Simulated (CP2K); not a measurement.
Input of a CP2K 2026.2 run:

yc2_scf.inp

```
&GLOBAL
  PROJECT yc2_scf
  RUN_TYPE ENERGY_FORCE
  PRINT_LEVEL LOW
&END GLOBAL
&FORCE_EVAL
  METHOD QS
  STRESS_TENSOR ANALYTICAL
  &DFT
    BASIS_SET_FILE_NAME BASIS_MOLOPT_UZH
    POTENTIAL_FILE_NAME POTENTIAL_UZH
    &MGRID
      CUTOFF 450
      REL_CUTOFF 60
      NGRIDS 4
    &END MGRID
    &QS
      METHOD GPW
      EPS_DEFAULT 1.0E-10
    &END QS
    &KPOINTS
      SCHEME MONKHORST-PACK 10 10 10
      GAMMA_CENTERED T
      SYMMETRY T
      SYMMETRY_BACKEND SPGLIB
    &END KPOINTS
    &SCF
      SCF_GUESS ATOMIC
      EPS_SCF 1.0E-6
      MAX_SCF 100
      ADDED_MOS 15
      CHOLESKY OFF
      EPS_EIGVAL 1.0E-7
      &DIAGONALIZATION ON
        ALGORITHM STANDARD
      &END DIAGONALIZATION
      &MIXING ON
        METHOD BROYDEN_MIXING
        ALPHA 0.4
        BETA 1.5
        NBUFFER 8
      &END MIXING
      &SMEAR ON
        METHOD FERMI_DIRAC
        ELECTRONIC_TEMPERATURE [K] 580.226
      &END SMEAR
    &END SCF
    &XC
      &XC_FUNCTIONAL
        &GGA_X_PBE
        &END GGA_X_PBE
        &GGA_C_PBE
        &END GGA_C_PBE
      &END XC_FUNCTIONAL
    &END XC
    &PRINT
      &KPOINTS ON
      &END KPOINTS
      &MULLIKEN ON
      &END MULLIKEN
      &MO ON
        ENERGIES T
        OCCUPATION_NUMBERS T
        &EACH
          QS_SCF 0
        &END EACH
        ADD_LAST NUMERIC
      &END MO
      &LOWDIN ON
      &END LOWDIN
      &HIRSHFELD ON
        SHAPE_FUNCTION DENSITY
      &END HIRSHFELD
    &END PRINT
  &END DFT
  &SUBSYS
    &CELL
      A 4.0415327557 0.0000000000 0.0000000000
      B 0.6960039112 3.9811512871 0.0000000000
      C -2.3687683334 -1.9905756435 2.6001023451
      PERIODIC XYZ
    &END CELL
    &COORD
      SCALED
      Y   0.0000000000 0.0000000000 0.0000000000
      C   0.6049000000 0.6049000000 0.0000000000
      C   0.3951000000 0.3951000000 0.0000000000
    &END COORD
    &KIND Y
      BASIS_SET TZVP-MOLOPT-PBE-GTH-q11
      POTENTIAL GTH-PBE-q11
    &END KIND
    &KIND C
      BASIS_SET TZVP-MOLOPT-PBE-GTH-q4
      POTENTIAL GTH-PBE-q4
    &END KIND
    &PRINT
      &ATOMIC_COORDINATES ON
      &END ATOMIC_COORDINATES
      &CELL ON
      &END CELL
    &END PRINT
  &END SUBSYS
  &PRINT
    &FORCES ON
    &END FORCES
    &STRESS_TENSOR ON
    &END STRESS_TENSOR
  &END PRINT
&END FORCE_EVAL
```

Potentials or basis: POTENTIAL_UZH Y GTH-PBE-q11, C GTH-PBE-q4; TZVP-MOLOPT-PBE-GTH basis.

Run with:

```console
$ OMP_NUM_THREADS=1 cp2k.psmp -i yc2_scf.inp -o yc2_scf.out
```

(1) What does it give for the band gap on the k mesh?

(2) Estimate the largest force.

## Answers

(1) none (metal or under the smearing width).

(2) 0.180 eV/Å.

Caveat: the basis of atomic orbitals isn't converged, which shifts pressures, moduli and gaps.

Cost: the PBE single point behind this (3 atoms in its input) took 2.3 min (wall time) on one thread of Arm Neoverse V1. The host was shared with other jobs.
